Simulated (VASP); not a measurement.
Wanted: the native input for a VASP 6.6.1 run.

```yaml
Task: relaxation of cell and atoms
Functional: PBE
Potentials_or_basis: VASP PAW PBE potentials, release 64 (Bi_d, Se)
Cutoff: 600 eV
k_mesh: 6 × 6 × 6
Occupations: gaussian, width 0.1 eV
Spin: no spin polarisation
Dipole_correction: no
Further_INCAR_settings: ALGO = Normal; EDIFF = 1e-06; IBRION = 2; EDIFFG = -0.05; NSW = 80; ISIF = 3
```

The structure of BiSe lies in POSCAR:

```
BiSe
1.0
    0.0000000000      2.6122555579      2.6122555579
    2.6122555579      0.0000000000      2.6122555579
    2.6122555579      2.6122555579      0.0000000000
Bi Se
1 1
Direct
    0.0000000000      0.0000000000      0.0000000000
    0.5000000000      0.5000000000      0.5000000000
```

Measurements of this composition are mostly on another form, of space group No. 164.

The cell isn't the ideal one: Y -> Bi on all its sites, in the parent's cell.

The input as run:

INCAR

```
SYSTEM = BiSe
PREC = Accurate
ENCUT = 600
EDIFF = 1E-6
ISMEAR = 0
SIGMA = 0.1
LREAL = .False.
LASPH = .True.
NELM = 100
ALGO = Normal
ISIF = 3
LWAVE = .False.
LCHARG = .False.
GGA = PE
IBRION = 2
NSW = 80
EDIFFG = -0.05
```

KPOINTS

```
Automatic mesh
0
Gamma
  6 6 6
  0 0 0
```

Potentials or basis: VASP PAW PBE potentials, release 64 (Bi_d, Se).

Launch:

```console
$ cat potpaw_PBE.64/Bi_d/POTCAR potpaw_PBE.64/Se/POTCAR > POTCAR
$ mpirun -np 1 vasp_std > vasp.out
```

Results of the run:

The relaxed volume is 29.25 Å³/atom. The relaxed cell is a = 4.357 Å, b = 4.357 Å, c = 4.357 Å, α = 60.00°, β = 60.00°, γ = 60.00° and the space group after relaxing (to 0.05 Å) is Fm-3m (No. 225). The energy gained by relaxing is 1919.2 meV/atom and the ionic steps are 5. The pressure after relaxing is 0.1 GPa. The band gap on the k mesh is none (metal or under the smearing width).

Caveat: the volume moved by over 15 % at a fixed basis, so the end points are rough; spin-orbit coupling is left out, which moves the levels of the heavy elements.

Run time: 33 s on 1 thread of Intel(R) Xeon(R) Platinum 8488C (Sapphire Rapids), with other jobs on the host, peak memory 0.17 GiB.
